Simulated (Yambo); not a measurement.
Here is a Yambo 5.3.0 calculation.

File optics2.in:

```
optics
chi
tddft
Chimod= "ALDA"
% BndsRnXd
 1 | 29 |
%
NGsBlkXd= 2 Ry
% LongDrXd
 0 | 0 | 1 |
%
% QpntsRXd
 1 | 1 |
%
% EnRngeXd
 0 | 20 | eV
%
% DmRngeXd
 0.1 | 0.1 | eV
%
ETStpsXd= 200
FxcGRLc= 2 Ry
VXCRLvcs= 2 Ry
```

The input scf.in:

```
&CONTROL
  calculation = 'scf'
  prefix = 'pwscf'
  outdir = './tmp'
  pseudo_dir = './pseudo'
/
&SYSTEM
  ibrav = 0
  nat = 2
  ntyp = 2
  ecutwfc = 44
  nbnd = 9
  occupations = 'smearing'
  smearing = 'fd'
  degauss = 0.00367493
  force_symmorphic = .true.
/
&ELECTRONS
  conv_thr = 4d-10
  electron_maxstep = 120
  mixing_beta = 0.5
/
ATOMIC_SPECIES
P     30.9738 P.upf
Al    26.9815 Al.upf
CELL_PARAMETERS angstrom
   0.0000000000    2.7255000000    2.7255000000
   2.7255000000    0.0000000000    2.7255000000
   2.7255000000    2.7255000000    0.0000000000
ATOMIC_POSITIONS crystal
P      0.7500000000    0.7500000000    0.7500000000
Al     0.0000000000    0.0000000000    0.0000000000
K_POINTS automatic
18 18 18 0 0 0
```

The input nscf.in:

```
&CONTROL
  calculation = 'nscf'
  prefix = 'pwscf'
  outdir = './tmp'
  pseudo_dir = './pseudo'
/
&SYSTEM
  ibrav = 0
  nat = 2
  ntyp = 2
  ecutwfc = 44
  nbnd = 29
  occupations = 'fixed'
  force_symmorphic = .true.
/
&ELECTRONS
  conv_thr = 1d-08
  diago_full_acc = .true.
  diago_thr_init = 1d-06
/
ATOMIC_SPECIES
P     30.9738 P.upf
Al    26.9815 Al.upf
CELL_PARAMETERS angstrom
   0.0000000000    2.7255000000    2.7255000000
   2.7255000000    0.0000000000    2.7255000000
   2.7255000000    2.7255000000    0.0000000000
ATOMIC_POSITIONS crystal
P      0.7500000000    0.7500000000    0.7500000000
Al     0.0000000000    0.0000000000    0.0000000000
K_POINTS automatic
18 18 18 0 0 0
```

Potentials or basis: PseudoDojo 0.4.1 SR PBEsol standard.

Run with:

```console
$ OMP_NUM_THREADS=1 pw.x -in scf.in > scf.out
$ OMP_NUM_THREADS=1 pw.x -in nscf.in > nscf.out
$ cd tmp/pwscf.save; p2y; mv SAVE ../..; cd ../..
$ OMP_NUM_THREADS=1 yambo
$ OMP_NUM_THREADS=1 yambo -F optics2.in -J optics2 -C optics2_out
```

Question: Predict the absorption peak.

Answer: 4.52 eV.

Question: Predict the electronic dielectric constant along the field.

Answer: 8.44.

Question: What does it give for the band gap on the k mesh, mean-field level?

Answer: 1.43 eV, indirect (least direct gap 3.21 eV).

Question: Estimate the electronic dielectric constant along the field, independent particles.

Answer: 9.01.

Dielectric function (along the field direction of the input):
```csv
energy (eV),real part,imaginary part
0.30,8.47,0.15
0.80,8.66,0.17
1.31,9.05,0.19
1.81,9.73,0.25
2.31,10.88,0.37
2.81,12.97,0.65
3.32,17.89,2.13
3.82,21.17,14.81
4.32,8.87,25.28
4.82,-6.94,16.13
5.33,-1.68,12.01
5.83,-4.93,10.58
6.33,-4.20,6.30
6.83,-4.04,5.54
7.34,-3.62,3.82
7.84,-3.32,3.50
8.34,-2.77,2.66
8.84,-2.18,2.61
9.35,-2.16,1.95
9.85,-1.83,1.42
10.35,-1.73,1.54
10.85,-1.61,1.11
11.36,-1.22,0.94
11.86,-1.01,0.73
12.36,-0.84,0.61
12.86,-0.69,0.49
13.37,-0.59,0.51
13.87,-0.41,0.32
14.37,-0.27,0.34
14.87,-0.18,0.32
15.38,-0.11,0.35
15.88,-0.04,0.30
16.38,0.04,0.30
16.88,0.04,0.27
17.39,0.08,0.24
17.89,0.16,0.20
18.39,0.17,0.21
18.89,0.23,0.16
19.40,0.25,0.14
20.00,0.31,0.12
```

Caveat: the LDA kernel is used on GGA states, which is inconsistent by a few percent; these spectra lack excitons.

**The experiment to reproduce.**

A printed reference work, data compilation reports, for a bulk crystal of AlP at 4.2 K: band gap 2.505 eV (indirect).

A measured gap of AlP is 2.505 eV (indirect; 4.2 K; a printed reference work, data compilation); the calculated 1.43 eV misses it by -1.08 eV. The value is that of PBEsol on a finite k mesh, which can miss the band edges, without temperature or zero-point motion. Semilocal functionals fall short of measured gaps as a rule.

Run time: the Yambo run behind this (2 atoms in its input) took 17 s of wall time on one thread of Arm Neoverse V2. The host was shared with other jobs, which can slow a run. The ground-state run before it isn't counted.
